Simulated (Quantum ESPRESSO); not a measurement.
## SiC (Moissanite 3C): dielectric tensor and Born charges under several settings

```
CELL_PARAMETERS angstrom
0.00000 2.17900 2.17900
2.17900 0.00000 2.17900
2.17900 2.17900 0.00000
ATOMIC_POSITIONS crystal
Si 0.00000 0.00000 0.00000
C 0.75000 0.75000 0.75000
```

All runs used Quantum ESPRESSO 7.5; k mesh 8 × 8 × 8, shifted; given cell; no spin polarisation; cutoff 612 eV; occupations smeared at first, fixed for the response.

| level | potentials | pressure (GPa) | ε∞ (diagonal) | Born charge of atom 1 (e) |
| --- | --- | --- | --- | --- |
| LDA | GBRV 1.5 LDA | ? | ? | ? |
| PBE | GBRV 1.5 PBE | 3.0 | 6.94 | 2.72 |
| PBEsol | GBRV 1.5 PBEsol | -0.2 | 7.04 | 2.72 |
| WC | GBRV 1.5 PBE | 1.0 | 7.05 | 2.72 |
| BLYP | GBRV 1.5 PBE | 8.8 | 6.67 | 2.71 |
| AM05 | GBRV 1.5 PBE | 0.5 | 7.09 | 2.72 |

Question: What stands in the row left open?

Answer: Pressure -4.5 GPa; ε∞ 6.97; Born charge of atom 1 2.72 e.

Caveats: the cell is more than 3 GPa from zero pressure, which shifts response properties (some runs); the potentials were made for another functional, which shifts forces and pressure (some runs).

For the row left open. Caveat: the cell is more than 3 GPa from zero pressure, which shifts response properties.

Time and hardware: 6 timed runs behind this (inputs of 2 atoms) needed 40 to 44 s of wall time each (median 42 s), on one thread of Arm Neoverse V1. The hosts were shared with other jobs.
